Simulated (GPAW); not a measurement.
# LaCoO3 (Pm-3m) in GPAW: convergence with plane-wave cutoff (eV)

Aim: find how far plane-wave cutoff (eV) must go before the results for LaCoO3 settle, at LDA. This setting moves, with any that are tied to it; all else stays.

Program: GPAW 26.7.0. These are calculated values, not measurements. Logs are shortened: lines on timing, memory, paths and dates and some standing lists are left out, and cuts for length are marked. The log counts tension as positive stress, the text compression.

## (1) Starting point

Symmetry: Pm-3m, No. 221, cubic system. The conventional cell has a = 3.820 Å, b = 3.820 Å, c = 3.820 Å, α = 90.00°, β = 90.00°, γ = 90.00°. La (site symmetry m-3m) is surrounded by 12 O at 2.70 Å. Co (site symmetry m-3m) has 6 O at 1.91 Å as nearest neighbours. O (site symmetry 4/mmm) has 2 Co at 1.91 Å as nearest neighbours.

Measurements of this composition are mostly on another form, of space group No. 167.

## (2) With plane-wave cutoff (eV) 300

Input file run.py:

```python
from ase.dft.bandgap import bandgap
from ase.io import read, write
from ase.units import GPa
from gpaw import GPAW, PW

atoms = read('LaCoO3.xyz')
atoms.set_initial_magnetic_moments([0.0, 2.0, 0.0, 0.0, 0.0])

calc = GPAW(mode=PW(300),
            xc='LDA',
            kpts={'size': (5, 5, 5), 'gamma': True},
            occupations={'name': 'fermi-dirac', 'width': 0.05},
            nbands=39,
            convergence={'density': 1e-05, 'energy': 1e-05},
            maxiter=100,
            txt='gpaw.txt')
atoms.calc = calc
energy = atoms.get_potential_energy()
forces = atoms.get_forces()
stress = atoms.get_stress()
calc.write('gs.gpw')
write('result.traj', atoms)
print(f'Energy: {energy:.6f} eV')
print('Forces (eV/A):')
print(forces.round(4))
print('Stress (GPa):', (stress / GPa).round(3))
print('Moments:', calc.get_magnetic_moments().round(3))
print('Fermi level:', round(calc.get_fermi_level(), 4), 'eV')
print(f'Gap: {bandgap(calc)[0]:.4f} eV, direct: {bandgap(calc, direct=True)[0]:.4f} eV')
```

Input file LaCoO3.xyz:

```xyz
5
Lattice="3.8200000000 0.0000000000 0.0000000000 0.0000000000 3.8200000000 0.0000000000 0.0000000000 0.0000000000 3.8200000000" Properties=species:S:1:pos:R:3 pbc="T T T"
La     0.0000000000      0.0000000000      0.0000000000
Co     1.9100000000      1.9100000000      1.9100000000
O      1.9100000000      0.0000000000      1.9100000000
O      0.0000000000      1.9100000000      1.9100000000
O      1.9100000000      1.9100000000      0.0000000000
```

Potentials or basis: the program's PAW data sets (release 1.2.1) made for this functional, pw.

Started as:

```
$ OMP_NUM_THREADS=1 python run.py
```

Run time: 18 s. Hardware: 1 thread of Arm Neoverse V1, shared host; peak memory 0.17 GiB.

What came out:

```
Free energy            : -22.1661 eV
Pressure               : -169.2 GPa
Band gap on the k mesh : none (metal or under the smearing width)
Net moment             : 1.09 μB per cell
Site moments           : La +0.00; Co +0.96; O +0.02 μB
```

## (3) With plane-wave cutoff (eV) 350

run.py, as its differences from that of step 2:

```diff
@@ -8,3 +8,3 @@
 
-calc = GPAW(mode=PW(300),
+calc = GPAW(mode=PW(350),
             xc='LDA',
```

LaCoO3.xyz is that of step 2.

Potentials or basis: the program's PAW data sets (release 1.2.1) made for this functional, pw.

Started as:

```
$ OMP_NUM_THREADS=1 python run.py
```

Run time: 25 s. Hardware: 1 thread of Arm Neoverse V1, shared host; peak memory 0.17 GiB.

Results:

```
Free energy            : -32.5516 eV
Pressure               : -113.6 GPa
Band gap on the k mesh : none (metal or under the smearing width)
Net moment             : 1.09 μB per cell
Site moments           : La +0.00; Co +0.97; O +0.02 μB
```

## (4) With plane-wave cutoff (eV) 400

run.py, as its differences from that of step 3:

```diff
@@ -8,3 +8,3 @@
 
-calc = GPAW(mode=PW(350),
+calc = GPAW(mode=PW(400),
             xc='LDA',
```

LaCoO3.xyz is that of step 3.

Started as:

```
$ OMP_NUM_THREADS=1 python run.py
```

Run time: 27 s. Hardware: 1 thread of Arm Neoverse V1, shared host; peak memory 0.18 GiB.

Results:

```
Free energy            : -38.3636 eV
Pressure               : -73.7 GPa
Band gap on the k mesh : none (metal or under the smearing width)
Net moment             : 1.09 μB per cell
Site moments           : La +0.00; Co +0.97; O +0.02 μB
```

## (5) With plane-wave cutoff (eV) 500

run.py, as its differences from that of step 4:

```diff
@@ -8,3 +8,3 @@
 
-calc = GPAW(mode=PW(400),
+calc = GPAW(mode=PW(500),
             xc='LDA',
```

LaCoO3.xyz is that of step 4.

Started as:

```
$ OMP_NUM_THREADS=1 python run.py
```

Wall time 28 s (1 thread of Arm Neoverse V1, shared host); peak memory 0.19 GiB.

Results:

```yaml
Free_energy: -42.9268 eV
Pressure: -32.7 GPa
Band_gap_on_the_k_mesh: none (metal or under the smearing width)
Net_moment: 1.09 μB per cell
Site_moments: La +0.00; Co +0.97; O +0.02 μB
```

## (6) With plane-wave cutoff (eV) 600

run.py, as its differences from that of step 5:

```diff
@@ -8,3 +8,3 @@
 
-calc = GPAW(mode=PW(500),
+calc = GPAW(mode=PW(600),
             xc='LDA',
```

LaCoO3.xyz is that of step 5.

Potentials or basis: the program's PAW data sets (release 1.2.1) made for this functional, pw.

Started as:

```
$ OMP_NUM_THREADS=1 python run.py
```

Run time: 48 s. Hardware: 1 thread of Arm Neoverse V1, shared host; peak memory 0.21 GiB.

Results (log left out):

- Free energy: -44.0710 eV
- Pressure: -17.2 GPa
- Band gap on the k mesh: none (metal or under the smearing width)
- Net moment: 1.09 μB per cell
- Site moments: La +0.00; Co +0.97; O +0.02 μB

## (7) With plane-wave cutoff (eV) 700

run.py, as its differences from that of step 6:

```diff
@@ -8,3 +8,3 @@
 
-calc = GPAW(mode=PW(600),
+calc = GPAW(mode=PW(700),
             xc='LDA',
```

LaCoO3.xyz is that of step 6.

Started as:

```
$ OMP_NUM_THREADS=1 python run.py
```

Run time: 51 s. Hardware: 1 thread of Arm Neoverse V1, shared host; peak memory 0.22 GiB.

Results (log left out):

| Quantity | Value |
| --- | --- |
| Free energy | -44.2966 eV |
| Pressure | -13.1 GPa |
| Band gap on the k mesh | none (metal or under the smearing width) |
| Net moment | 1.09 μB per cell |
| Site moments | La +0.00; Co +0.97; O +0.02 μB |

## (8) With plane-wave cutoff (eV) 800

run.py, as its differences from that of step 7:

```diff
@@ -8,3 +8,3 @@
 
-calc = GPAW(mode=PW(700),
+calc = GPAW(mode=PW(800),
             xc='LDA',
```

LaCoO3.xyz is that of step 7.

Started as:

```
$ OMP_NUM_THREADS=1 python run.py
```

Run time: 53 s. Hardware: 1 thread of Arm Neoverse V1, shared host; peak memory 0.24 GiB.

Results (log left out):

| Property | Result |
| --- | --- |
| Free energy | -44.3366 eV |
| Pressure | -12.1 GPa |
| Band gap on the k mesh | none (metal or under the smearing width) |
| Net moment | 1.09 μB per cell |
| Site moments | La +0.00; Co +0.97; O +0.02 μB |

## (9) With plane-wave cutoff (eV) 1000

run.py, as its differences from that of step 8:

```diff
@@ -8,3 +8,3 @@
 
-calc = GPAW(mode=PW(800),
+calc = GPAW(mode=PW(1000),
             xc='LDA',
```

LaCoO3.xyz is that of step 8.

Potentials or basis: the program's PAW data sets (release 1.2.1) made for this functional, pw.

Started as:

```
$ OMP_NUM_THREADS=1 python run.py
```

Wall time 80 s (1 thread of Arm Neoverse V1, shared host); peak memory 0.28 GiB.

It converged, with:

```
Free energy            : -44.3483 eV
Pressure               : -12.0 GPa
Band gap on the k mesh : none (metal or under the smearing width)
Net moment             : 1.09 μB per cell
Site moments           : La +0.00; Co +0.97; O +0.02 μB
```

## (10) With plane-wave cutoff (eV) 1200

run.py, as its differences from that of step 9:

```diff
@@ -8,3 +8,3 @@
 
-calc = GPAW(mode=PW(1000),
+calc = GPAW(mode=PW(1200),
             xc='LDA',
```

LaCoO3.xyz is that of step 9.

Potentials or basis: the program's PAW data sets (release 1.2.1) made for this functional, pw.

Started as:

```
$ OMP_NUM_THREADS=1 python run.py
```

gpaw.txt:

```text
__  _  _
 | _ |_)|_||  |
 |__||  | ||/\| - 26.7.0

Input parameters:
  mode=PW(ecut=1200.0),
  convergence={'density': 1e-05, 'energy': 1e-05},
  kpts=MonkhorstPack(size=(5, 5, 5), gamma=True),
  maxiter=100,
  nbands=39,
  occupations=Occupations(name='fermi-dirac', width=0.05),
  xc=XC(name='LDA')

Diagonalizing LCAO Hamiltonian
Converting LCAO to pw mode
   .--------.
  /|        |
 * |        |
 |O|   Co   |
 | |        |
 | .-O------.
 |/    O   /
 La-------*

Atoms  # Å, Bohr magnetons
|   | symbol |        x |        y |        z |    initial magnetic moments |
|---|--------|----------|----------|----------|-----------------------------|
| 0 |     La | 0.000000 | 0.000000 | 0.000000 | ( 0.0000,  0.0000,  0.0000) |
| 1 |     Co | 1.910000 | 1.910000 | 1.910000 | ( 0.0000,  0.0000,  2.0000) |
| 2 |      O | 1.910000 | 0.000000 | 1.910000 | ( 0.0000,  0.0000,  0.0000) |
| 3 |      O | 0.000000 | 1.910000 | 1.910000 | ( 0.0000,  0.0000,  0.0000) |
| 4 |      O | 1.910000 | 1.910000 | 0.000000 | ( 0.0000,  0.0000,  0.0000) |

Unit cell  # Å
| periodic |        x |        y |        z |  lengths |    angles |
|----------|----------|----------|----------|----------|-----------|
|      yes | 3.820000 | 0.000000 | 0.000000 | 3.820000 | 90.000000 |
|      yes | 0.000000 | 3.820000 | 0.000000 | 3.820000 | 90.000000 |
|      yes | 0.000000 | 0.000000 | 3.820000 | 3.820000 | 90.000000 |

Number of symmetries: 48
Symmetry operations  # r_c * U_cc + t_c -> r_c
|    | kind |            matrix            |
|----|------|------------------------------|
|  0 |  E   |  1, 0, 0,  0, 1, 0,  0, 0, 1 |
|  1 |  σ   |  1, 0, 0,  0, 1, 0,  0, 0,-1 |
|  2 |  σ   |  1, 0, 0,  0, 0, 1,  0, 1, 0 |
|  3 |  C4  |  1, 0, 0,  0, 0, 1,  0,-1, 0 |
|  4 |  C4  |  1, 0, 0,  0, 0,-1,  0, 1, 0 |
|  5 |  σ   |  1, 0, 0,  0, 0,-1,  0,-1, 0 |
|  6 |  σ   |  1, 0, 0,  0,-1, 0,  0, 0, 1 |
|  7 |  C2  |  1, 0, 0,  0,-1, 0,  0, 0,-1 |
|  8 |  σ   |  0, 1, 0,  1, 0, 0,  0, 0, 1 |
|  9 |  C2  |  0, 1, 0,  1, 0, 0,  0, 0,-1 |
| 10 |  C3  |  0, 1, 0,  0, 0, 1,  1, 0, 0 |
| 11 |  S6  |  0, 1, 0,  0, 0, 1, -1, 0, 0 |
| 12 |  S6  |  0, 1, 0,  0, 0,-1,  1, 0, 0 |
| 13 |  C3  |  0, 1, 0,  0, 0,-1, -1, 0, 0 |
| 14 |  C4  |  0, 1, 0, -1, 0, 0,  0, 0, 1 |
| 15 |  S4  |  0, 1, 0, -1, 0, 0,  0, 0,-1 |
| 16 |  C3  |  0, 0, 1,  1, 0, 0,  0, 1, 0 |
| 17 |  S6  |  0, 0, 1,  1, 0, 0,  0,-1, 0 |
| 18 |  σ   |  0, 0, 1,  0, 1, 0,  1, 0, 0 |
| 19 |  C4  |  0, 0, 1,  0, 1, 0, -1, 0, 0 |
| 20 |  C2  |  0, 0, 1,  0,-1, 0,  1, 0, 0 |
| 21 |  S4  |  0, 0, 1,  0,-1, 0, -1, 0, 0 |
| 22 |  S6  |  0, 0, 1, -1, 0, 0,  0, 1, 0 |
| 23 |  C3  |  0, 0, 1, -1, 0, 0,  0,-1, 0 |
| 24 |  S6  |  0, 0,-1,  1, 0, 0,  0, 1, 0 |
| 25 |  C3  |  0, 0,-1,  1, 0, 0,  0,-1, 0 |
| 26 |  C4  |  0, 0,-1,  0, 1, 0,  1, 0, 0 |
| 27 |  σ   |  0, 0,-1,  0, 1, 0, -1, 0, 0 |
| 28 |  S4  |  0, 0,-1,  0,-1, 0,  1, 0, 0 |
| 29 |  C2  |  0, 0,-1,  0,-1, 0, -1, 0, 0 |
| 30 |  C3  |  0, 0,-1, -1, 0, 0,  0, 1, 0 |
| 31 |  S6  |  0, 0,-1, -1, 0, 0,  0,-1, 0 |
| 32 |  C4  |  0,-1, 0,  1, 0, 0,  0, 0, 1 |
| 33 |  S4  |  0,-1, 0,  1, 0, 0,  0, 0,-1 |
| 34 |  S6  |  0,-1, 0,  0, 0, 1,  1, 0, 0 |
| 35 |  C3  |  0,-1, 0,  0, 0, 1, -1, 0, 0 |
| 36 |  C3  |  0,-1, 0,  0, 0,-1,  1, 0, 0 |
| 37 |  S6  |  0,-1, 0,  0, 0,-1, -1, 0, 0 |
[... 123 lines left out ...]
    |------|--------|-------------|----------|
    |   2s |  2.000 |     -23.752 |    0.688 |
    |   2p |  4.000 |      -9.195 |    0.598 |
    |    s |        |       3.459 |    0.688 |
    |    p |        |      18.016 |    0.598 |
    |    d |        |       0.000 |    0.619 |

    Using partial waves for O as LCAO basis

Reference energy: -274860.613820  # eV

eigensolver:
  PPCG
  Converge bands: occupied
  niter=2

density mixing:
  MSR1-Mixer
  Pratt-step length: 0.05
  Maximum mixing coefficient: 0.75
  Old densities: 10
  SVD Regularization: 0.005
  Good broyden scale: 1.0
  Trust region scale: 1.0
  Backstep threshold: 4.0
  History deletion threshold: 6.0
  Fourier metric: weight=20.0, sigma=0.015

occupation numbers:
  Fermi-Dirac:
    width: 0.0500  # eV

poisson solver:
  ecut: 9600.0  # eV

xc functional:
  name: None

convergence criteria:
- Maximum integral of absolute [dens]ity change: 1e-05 electrons / valence electron
- Maximum [total energy] change in last 3 cyles: 1e-05 eV / valence electron
- Maximum integral of absolute [eigenst]ate change: 4e-08 eV^2 / valence electron
maximum number of iterations: 100

SCF iterations
|iter     | |      energy | eigst |  dens |  magmom |
|---------|-|-------------|-------|-------|---------|
|iter:   1| |  -47.099081 | +0.29 |       |  +2.0047|
|iter:   2| |  -46.084228 | -1.46 | -0.92 |  +2.0011|
|iter:   3| |  -44.351263 | -0.88 | -0.99 |  +1.9420|
|iter:   4| |  -44.326544 | -1.74 | -1.26 |  +1.7162|
|iter:   5| |  -44.326101 | -2.04 | -1.44 |  +1.4962|
|iter:   6| |  -44.329287 | -2.41 | -1.60 |  +1.1682|
|iter:   7| |  -44.331426 | -3.71 | -2.26 |  +1.0725|
|iter:   8| |  -44.331534 | -4.85 | -2.51 |  +1.0905|
|iter:   9| |  -44.331535c| -5.34 | -3.14 |  +1.0808|
|iter:  10| |  -44.331536c| -6.61 | -3.48 |  +1.0854|
|iter:  11| |  -44.331537c| -7.31 | -4.10 |  +1.0864|
|iter:  12| |  -44.331537c| -7.73c| -4.56 |  +1.0863|
|iter:  13| |  -44.331537c| -8.45c| -5.19c|  +1.0864|

Converged in 13 steps
Energy contributions relative to reference atoms: (reference = -274860.613820)

Energy contributions:
  Kinetic:          39.489239
  Coulomb:         -38.133975
  Zero:              0.109941
  External:          0.000000
  Xc:              -45.776073
  Entropy:          -0.041339
  Spinorbit:         0.000000
  ----------------------------
  Free energy:     -44.352207
  Extrapolated:    -44.331537

dipole moment: (-35.015275, -35.015275, -35.015275)  # |e|*Ang

Total magnetic moment: (0.000000, 0.000000, 1.086365)

Local magnetic moments
|        x |        y |        z |
|----------|----------|----------|
| 0.000000 | 0.000000 | 0.001944 |  # La   0
| 0.000000 | 0.000000 | 0.973109 |  # Co   1
| 0.000000 | 0.000000 | 0.018426 |  # O    2
| 0.000000 | 0.000000 | 0.018426 |  # O    3
| 0.000000 | 0.000000 | 0.018426 |  # O    4

Fermi level: 10.588
Eigenvalues  # (at kpt = [0.000, 0.000, 0.000])
| band index |      eig [eV] | occ [0-1] |      eig [eV] | occ [0-1] |
|------------|---------------|-----------|---------------|-----------|
|          0 |       -21.244 |     1.000 |       -21.241 |     1.000 |
|        ... |               |           |               |           |
|         13 |         8.210 |     1.000 |         8.869 |     1.000 |
|         14 |         8.210 |     1.000 |         8.869 |     1.000 |
|         15 |         8.210 |     1.000 |         8.869 |     1.000 |
|         16 |         8.822 |     1.000 |         9.043 |     1.000 |
|         17 |         8.822 |     1.000 |         9.043 |     1.000 |
|         18 |         8.822 |     1.000 |         9.043 |     1.000 |
[... 8 lines left out ...]
|         27 |        14.131 |     0.000 |        14.137 |     0.000 |
|         28 |        14.131 |     0.000 |        14.137 |     0.000 |
|        ... |               |           |               |           |
|         38 |        29.118 |     0.000 |        29.287 |     0.000 |

No gap
No difference between direct/indirect transitions

Forces  # eV/Ang
|        x |        y |        z |
|----------|----------|----------|
| -0.00000 | -0.00000 | -0.00000 |  # La   0
| -0.00000 | -0.00000 | -0.00000 |  # Co   1
|  0.00000 |  0.00000 |  0.00000 |  # O    2
|  0.00000 |  0.00000 |  0.00000 |  # O    3
|  0.00000 |  0.00000 |  0.00000 |  # O    4

Stress tensor  # eV/Ang^3
|         x |         y |        z |
|-----------|-----------|----------|
|  0.074512 | -0.000000 | 0.000000 |
| -0.000000 |  0.074512 | 0.000000 |
|  0.000000 |  0.000000 | 0.074512 |

# Writing to gs.gpw (mode='')
```

stdout:

```text
Energy: -44.331537 eV
Forces (eV/A):
[[-0. -0. -0.]
 [-0. -0. -0.]
 [ 0.  0.  0.]
 [ 0.  0.  0.]
 [ 0.  0.  0.]]
Stress (GPa): [11.938 11.938 11.938  0.     0.    -0.   ]
Moments: [0.002 0.973 0.018 0.018 0.018]
Fermi level: 10.5882 eV
Gap: 0.0000 eV, direct: 0.0000 eV
```

It took 89 s on 1 thread of Arm Neoverse V1, shared host; peak memory 0.34 GiB.

What came out:

```yaml
Free_energy: -44.3522 eV
Pressure: -11.9 GPa
Band_gap_on_the_k_mesh: none (metal or under the smearing width)
Net_moment: 1.09 μB per cell
Site_moments: La +0.00; Co +0.97; O +0.02 μB
```

## (11) The series at a glance

```tsv
plane-wave cutoff (eV)	energy less the tightest run, at zero smearing (meV/atom)	pressure (GPa)	largest site moment (μB)	SCF cycles	CPU time (s)	peak memory (GiB)
300	4437.38	-169.22	0.96	13	18	0.17
350	2360.18	-113.57	0.97	13	25	0.17
400	1197.78	-73.74	0.97	13	27	0.18
500	285.08	-32.66	0.97	13	28	0.19
600	56.24	-17.24	0.97	13	48	0.21
700	11.12	-13.06	0.97	13	51	0.22
800	3.13	-12.14	0.97	13	53	0.24
1000	0.78	-11.96	0.97	13	80	0.28
1200	0.00	-11.94	0.97	13	89	0.34
```

Against the tightest run, the energy stays within 1 meV/atom from 1000 on; the pressure stays within 0.1 GPa from 1000 on; the largest site moment stays within 0.02 μB from 300 on. The tightest run that finished is the yardstick and may itself not be fully converged.

Caveats: one-centre terms of the f shell are cut off; a cell with one magnetic atom can't hold antiferromagnetic order, which such compounds often take; semilocal functionals often make such compounds metallic where correlation or magnetic order opens a gap, which also shifts bond lengths.
